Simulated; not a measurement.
**BePd (Pm-3m) under several functionals**

Plane-wave DFT with scalar-relativistic PAW potentials. The same structure was relaxed (cell and atoms, symmetry kept) in separate runs at each level. No spin polarisation.

| level | cutoff (eV) | k mesh | V (Å³/atom) | a (Å) | B0 (GPa) |
| --- | --- | --- | --- | --- | --- |
| PBEsol | 420 | 14×14×14 | 10.948 | 2.798 | – |
| r2SCAN | 500 | 14×14×14 | 11.118 | 2.812 | 185 |
| PBE | 420 | 14×14×14 | 11.318 | 2.829 | 173 |

Problem. Where does PBE+D3(BJ) (420 eV, k mesh 14×14×14) fall?

Solution. V (Å³/atom) 10.844, a (Å) 2.789. Its volume is the smallest of the set. The usual order of volumes, PBEsol < PBE, holds here (10.948, 11.318 Å³/atom). As a rule PBEsol, built on the gradient expansion of slowly varying densities, lies between LDA and PBE; PBE's stronger gradient term for exchange weakens bonds. Adding D3 to PBE changes the volume by -4.2 %; the term is attractive, so it pulls cells in. In metals the pairwise form ignores screening by the conduction electrons and often pulls in too far. r2SCAN lies 1.8 % under PBE in volume. B0 goes from 185.2 to 173.4 GPa as the volume grows by 1.8 %; on one curve with B' = 4.6 the volume alone, B ∝ V^(−B'), would give 170.7 GPa, and the rest of the difference is the functional's own stiffness.

Cost: 15 of the runs behind this (inputs of 2 atoms) took 1.9 to 16 s of wall time each (median 4.6 s), on one thread of Arm Neoverse V1 or Arm Neoverse V2 (where recorded). For example: PBE single point (7 runs), 1.9 to 2.8 s each; r2SCAN cell relaxation, 16 s. Each time covers all that its run computed. Some hosts were shared with other jobs. The program was a development build.
